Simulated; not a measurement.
The geometry is COD entry 1523837, unchecked; take it as a test cell.

An input for GaIr and the output that it gave: DFT, PBE, all-electron LAPW, scalar-relativistic.

```yaml
crystal:
  lattice:
    - [3.004, 0.0, 0.0]
    - [0.0, 3.004, 0.0]
    - [0.0, 0.0, 3.004]
  atoms:
    - { symbol: Ga, position: [0.0, 0.0, 0.0] }
    - { symbol: Ir, position: [0.5, 0.5, 0.5] }
kpoints:
  mp_grid: { grid: [11, 11, 11] }
  band_path:
    path:
      - [0.0, 0.0, 0.0]
      - [0.0, 0.5, 0.0]
      - [0.5, 0.5, 0.0]
      - [0.0, 0.0, 0.0]
      - [0.5, 0.5, 0.5]
      - [0.0, 0.5, 0.0]
      - [0.5, 0.5, 0.5]
      - [0.5, 0.5, 0.0]
    npoints: 8
scf:
  occupations: { method: fermi_dirac, width: 0.08 }
hamiltonian:
  xc: pbe
  pseudopotentials: { kind: all_electron, lapw: { basis_error: 0.001 } }
output:
  forces: true
  stress: true
  eigenvalues: true
  populations: true
  dos: { projected: true, de: 0.2, e_range: [-14, 8] }
```

The log:

```
Ga: projections on atomic orbitals take those of the free atom 1s2 2s2 2p6 3s2 3p6 3d10 4s2 4p1, of charge +0.00 (hamiltonian.pseudopotentials.projection_atoms)
Ir: projections on atomic orbitals take those of the free atom 1s2 2s2 2p6 3s2 3p6 3d10 4s2 4p6 4d10 4f14 5s2 5p6 5d7 6s2, of charge +0.00 (hamiltonian.pseudopotentials.projection_atoms)
LAPW: plane waves up to 8.806 Å⁻¹, error target 1.0e-3 eV per atom; small_component_spin mean_spin; Ga in spheres of 1.268 Å, 21 of its electrons in bands, Dirac shells []; Ir in spheres of 1.333 Å, 41 of its electrons in bands, Dirac shells []
Engine: dft
Pseudopotentials: kind: all_electron
Pseudopotential: Ga, LAPW, valence charge 21, Koelling and Harmon's equation, gaussian nucleus
Pseudopotential: Ir, LAPW, valence charge 41, Koelling and Harmon's equation, gaussian nucleus
Functional definition: PBE
  parameter kappa = 0.804
  parameter beta = 0.06672455060314922
  exchange = pbe_x(kappa = kappa, mu = beta*pi^2/3)
  correlation = pbe_c(beta = beta)
Crystal: 2 atoms, lattice volume = 27.108 Å³
Basis set: ecut = 295.4796293562367 eV, 305 PW (Γ), exchange–correlation at level 2
Bands: 38, of which v1, the nominal top of the filled ones, is band 31 counted from 1 (30 counted from 0)
Symmetry: 48 space group operations
Space group: Pm-3m (ITA 221), of the structure as read, at distance tolerance 3.0e-5 Å
k-points: 56 of 1331
Non-local potential: Ga, projectors of the file, none
Non-local potential: Ir, projectors of the file, none
Initial density: superposition of atomic densities (chi_scale 0.1, normalization cell, long waves kept (reshape's long-wave potential 0.00 eV rms))
Initial wavefunctions: plane waves of lowest kinetic energy (no species holds an atomic orbital)
Functional: x = pbe(κ = 0.804, μ = 0.2195149727645171), c = pbe(β = 0.06672455060314922)
iter 1 solved again at ethr=6.57e-4 eV; its pass at ethr=1.00e-1 eV (dr2=4.07e-1 eV) is discarded
SCF iter   1: F=—  HF=-537926.768537 eV  |F-HF|=—  |Δ(HF+E_count)|=         —  Δρ=3.13e-2  dr2=4.07e-1  ethr=6.57e-4  ⟨swp⟩=2.4  Hψ=13201  notcnv=0
preconditioner: auto → Kerker (q_TF=auto, 3.132 Å⁻¹)  [metal: Δε(μ)=0.178 eV  Ē_g=17.475 eV  σ=0.080 eV  W_gap=0.45  n_scr=18 (ndim 8)  ℏωp=33.5 eV  f_vac=0.000  D(μ)=0.70/eV (n_scr^D=6)]
SCF iter   2: F=—  HF=-537926.551884 eV  |F-HF|=—  |Δ(HF+E_count)|=   2.17e-1  Δρ=1.37e-2  dr2=5.27e-2  ethr=6.57e-4  ⟨swp⟩=2.0  Hψ=6441  notcnv=0
SCF iter   3: F=—  HF=-537926.525230 eV  |F-HF|=—  |Δ(HF+E_count)|=   2.67e-2  Δρ=1.25e-2  dr2=6.88e-2  ethr=8.50e-5  ⟨swp⟩=2.0  Hψ=6074  notcnv=0
SCF iter   4: F=—  HF=-537926.503176 eV  |F-HF|=—  |Δ(HF+E_count)|=         —  Δρ=5.17e-3  dr2=1.10e-2  ethr=8.50e-5  ⟨swp⟩=2.0  Hψ=6056  notcnv=0
the basis was enlarged: its passes take 322.7 KiB over the memory plan, 1 of 1 planned eigensolver slots
SCF iter   5: F=—  HF=-537926.504371 eV  |F-HF|=—  |Δ(HF+E_count)|=   1.20e-3  Δρ=2.71e-3  dr2=3.83e-3  ethr=1.78e-5  ⟨swp⟩=2.0  Hψ=6074  notcnv=0
iter 6 solved again at ethr=2.92e-7 eV; its pass at ethr=6.17e-6 eV (dr2=1.81e-4 eV) is discarded
SCF iter   6: F=—  HF=-537926.502217 eV  |F-HF|=—  |Δ(HF+E_count)|=   2.15e-3  Δρ=8.39e-4  dr2=1.81e-4  ethr=2.92e-7  ⟨swp⟩=2.0  Hψ=10416  notcnv=0
SCF iter   7: F=—  HF=-537926.502167 eV  |F-HF|=—  |Δ(HF+E_count)|=   5.02e-5  Δρ=5.08e-4  dr2=4.97e-5  ethr=2.91e-7  ⟨swp⟩=2.0  Hψ=6076  notcnv=0
SCF iter   8: F=—  HF=-537926.502172 eV  |F-HF|=—  |Δ(HF+E_count)|=   4.44e-6  Δρ=1.56e-4  dr2=6.32e-6  ethr=8.01e-8  ⟨swp⟩=2.0  Hψ=6076  notcnv=0
SCF iter   9: F=—  HF=-537926.502172 eV  |F-HF|=—  |Δ(HF+E_count)|=   1.04e-7  Δρ=3.67e-5  dr2=2.86e-7  ethr=1.02e-8  ⟨swp⟩=2.0  Hψ=6076  notcnv=0
SCF iter  10: F=-537926.502172 eV  HF=-537926.502172 eV  |F-HF|=1.05e-9  |Δ(HF+E_count)|=   1.32e-8  Δρ=1.05e-5  dr2=2.76e-8  ethr=4.62e-10  ⟨swp⟩=2.0  Hψ=6076  notcnv=0
SCF 1 converged in 10 iterations: F = -537926.502172 eV  dr2 = 2.76e-8
NSCF: frozen V_eff on 57 k-points
SCF converged after 10 iterations
Free energy (F): -537926.502172 eV
Harris-Foulkes:  -537926.502172 eV  (|F-HF|=1.05e-9)
Internal energy: -537926.488943 eV  (E = F + TS)
E sigma→0 (E₀):  -537926.495557 eV
Entropy (-TS):   -0.013229 eV (-6.614 meV/atom)
Fermi energy:    25.838646 eV
--- Per-component energies (eV) ---
  E_band       = -3600.137557
  E_kinetic    = 602770.797651
  E_xc         = -11538.713589
  E_electrostatic = -1129158.573005  (all electrons and nuclei)
  E_smearing   = -0.013229  (= −TS)
  E_closure    = 0.000000  (closes the sum)
  E_atoms      = -537913.687769  (free atoms, spherical and without spin; not in F)
  Σ components = -537926.502172   (vs F -537926.502172, Δ=0.00e0)
  Basis errors (estimates in eV, not in F): energy 2.7e-4 per atom: plane waves 2.4e-4 (1.2e-4 summed), levels above the bands 1.9e-74, relativity 4.8e-8, radial functions 3.6e-5, core shells 6.9e-7; eigenvalues (radial functions only) 3.4e-6; not estimated: angular momenta, meshes, grids; target (lapw.basis_error) 1.0e-3; muffin-tin radii Ga 1.268 Å, Ir 1.333 Å
--- Forces (eV/Å), atoms counted from 1 ---
  atom   1  Ga     0.00000000     0.00000000     0.00000000
  atom   2  Ir    -0.00000000     0.00000000    -0.00000000
  max |Σ_I F_I| component: 1.22e-29 eV/Å
--- Stress (GPa, compression-positive) ---
       12.970145      -0.000000      -0.000000
       -0.000000      12.970145       0.000000
       -0.000000       0.000000      12.970145
  P = ⅓ Tr σ = 12.9701 GPa (129.701 kbar)
--- Band table (eV; the first three rows and the last of 56) ---
  k-point 0: bands = ["-259.4219", "-259.4219", "-259.3771", "-259.3771", "-259.3771", "-118.4925", "-69.2289", "-69.2289", "-69.2289", "-66.7412", "-31.0877", "-31.0877", "-31.0877", "-31.0638", "-31.0638", "-31.0638", "-31.0326", "-23.6175", "-23.6175", "-23.6175", "10.1241", "10.1241", "10.3910", "10.3910", "10.3910", "12.7653", "20.5398", "20.5398", "24.3233", "24.3233", "24.3233", "29.6139", "29.6139", "29.6139", "35.3145", "38.3543", "38.3543", "43.5123"]
  k-point 1: bands = ["-259.4219", "-259.4219", "-259.3771", "-259.3771", "-259.3771", "-118.4925", "-69.2291", "-69.2289", "-69.2289", "-66.7408", "-31.0879", "-31.0877", "-31.0877", "-31.0638", "-31.0637", "-31.0637", "-31.0327", "-23.6298", "-23.6165", "-23.6165", "10.1296", "10.1442", "10.3869", "10.3869", "10.3935", "12.9333", "20.5645", "20.5828", "24.0542", "24.0542", "24.3270", "28.7486", "30.0475", "30.0475", "35.9382", "37.8307", "38.9513", "43.6079"]
  k-point 2: bands = ["-259.4219", "-259.4219", "-259.3771", "-259.3771", "-259.3771", "-118.4925", "-69.2295", "-69.2289", "-69.2289", "-66.7396", "-31.0882", "-31.0876", "-31.0876", "-31.0638", "-31.0636", "-31.0636", "-31.0327", "-23.6627", "-23.6139", "-23.6139", "10.1446", "10.1978", "10.3762", "10.3762", "10.4004", "13.4288", "20.6047", "20.6325", "23.4612", "23.4612", "24.3370", "27.2277", "31.1369", "31.1369", "36.5507", "36.7458", "40.9894", "43.4093"]
  k-point 55: bands = ["-259.4219", "-259.4219", "-259.3771", "-259.3771", "-259.3771", "-118.4923", "-69.2304", "-69.2304", "-69.2304", "-66.7258", "-31.0889", "-31.0889", "-31.0889", "-31.0629", "-31.0629", "-31.0629", "-31.0331", "-23.7360", "-23.7359", "-23.7359", "10.2311", "10.2396", "10.2396", "10.5441", "10.5441", "18.8340", "19.0807", "19.0807", "24.4781", "25.4667", "25.4667", "28.0923", "29.4468", "29.4468", "32.6171", "33.3164", "33.3164", "34.1481"]
--- Löwdin populations: 2 sites ---
  site symbol       q [e]
     0     Ga     31.2837
     1     Ir     76.6087
  spilling = 0.000997 (of n_electrons = 108.000000)
```

Timing: the run behind this (2 atoms in its input) took 27 s of wall time on one thread (processor not recorded). The program was a development build.
